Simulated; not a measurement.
Crystal: CaBr2.

```
CELL_PARAMETERS angstrom
6.80812 0.00000 0.00000
0.00000 6.80812 0.00000
0.00000 0.00000 4.37987
ATOMIC_POSITIONS crystal
Br 0.19772 0.80228 0.50000
Br 0.30228 0.30228 0.00000
Br 0.69772 0.69772 0.00000
Br 0.80228 0.19772 0.50000
Ca 0.50000 0.50000 0.50000
Ca 0.00000 0.00000 0.00000
```

The cell comes from a database or a generator and needn't be the stable form of this composition.

- Program: an electronic-structure code
- Task: single point
- Functional: PBE
- Potentials or basis: built-in PAW
- Cutoff: 420 eV (not typed: the program's choice for these potentials)
- k mesh: 4 × 4 × 6
- Occupations: fermi-dirac, width 0.05 eV
- Spin: no spin polarisation

On this cell: pressure 0.5 GPa; largest force 0.009 eV/Å; band gap on the k mesh 4.45 eV, direct.

The same run follows on a disturbed copy (atoms moved at random, drawn with an rms of 0.05 Å):

```xyz
6
Lattice="6.8081 0.0000 0.0000 0.0000 6.8081 0.0000 0.0000 0.0000 4.3799" Properties=species:S:1:pos:R:3 pbc="T T T"
Br    1.4041    5.4804    2.1569
Br    2.0882    2.1045   -0.0096
Br    4.7404    4.7531    0.0156
Br    5.4865    1.3224    2.1813
Ca    3.3785    3.4293    2.1789
Ca   -0.0251   -0.0113    0.0190
```

Problem. What changes?

Solution. The energy moves by +3.7 meV/atom; pressure 0.7 GPa; largest force 0.244 eV/Å; band gap on the k mesh 4.47 eV, direct.

Forces in eV/Å, atoms in the order of the input:
```
Br  -0.157  0.140  0.101
Br  -0.164 -0.180 -0.004
Br   0.070  0.013 -0.070
Br  -0.089  0.109  0.061
Ca   0.170 -0.102  0.050
Ca   0.170  0.022 -0.139
```

Stress tensor (GPa, compression positive):
```
 0.65 -0.04 -0.02
-0.04  0.69 -0.07
-0.02 -0.07  0.71
```

A k mesh can miss the band edges.

Time and hardware: of two timed runs behind this (PBE single point; inputs of 6 atoms), the shorter took 6.3 s of wall time and the longer 14 s, on 2 threads of Intel Xeon at 2.7 GHz. Launch command: `dft run input.yaml --threads 2 --pin off --max-ram 5120MiB --backend cpu --events-out ev --progress --plain --runs-dir out`. The hosts were shared with other jobs. The program was a development build.
